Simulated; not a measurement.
CuO (Tenorite): the effect of functional

The system is CuO (Tenorite).

```
Cu O
1.0
     2.36018   -1.72475    0.00000
     2.36018    1.72475    0.00000
    -0.86625    0.00000    5.09294
Cu O
2 2
Direct
  0.49680 0.00320 0.50000
  0.00320 0.49680 0.00000
  0.40560 0.57140 0.75370
  0.57140 0.40560 0.25370
```

The cell isn't the ideal one: volume scaled by 1.02.

Alike in all runs:

- Program: an electronic-structure code
- Task: single point
- Potentials or basis: built-in PAW
- k mesh: 10 × 10 × 5
- Occupations: fermi-dirac, width 0.05 eV
- Spin: no spin polarisation

| functional | cutoff | pressure (GPa) | largest force (eV/Å) |
| --- | --- | --- | --- |
| LDA | 420 eV (not typed: the program's choice for these potentials) | -12.6 | 0.79 |
| PBEsol | 420 eV (not typed: the program's choice for these potentials) | -6.0 | 0.75 |
| r2SCAN | 500 eV (not typed: the program's choice for these potentials) | ? | ? |

Task: What does the run with functional r2SCAN give?

Result: Pressure -4.7 GPa; largest force 0.72 eV/Å.

Caveats: the run has no spin polarisation; the PAW data sets come from PBE, with cores solved anew for the run's functional, which leaves a small shift of forces and pressure.

Wall-clock times with 4 atoms in the input: LDA single point, 13 s; PBEsol single point, 14 s; r2SCAN single point, 29 s. They ran on 2 threads of Intel Xeon at 2.5 GHz (Skylake/Cascade Lake). Each time covers all that its run computed. The hosts were shared, and the program was a development build.
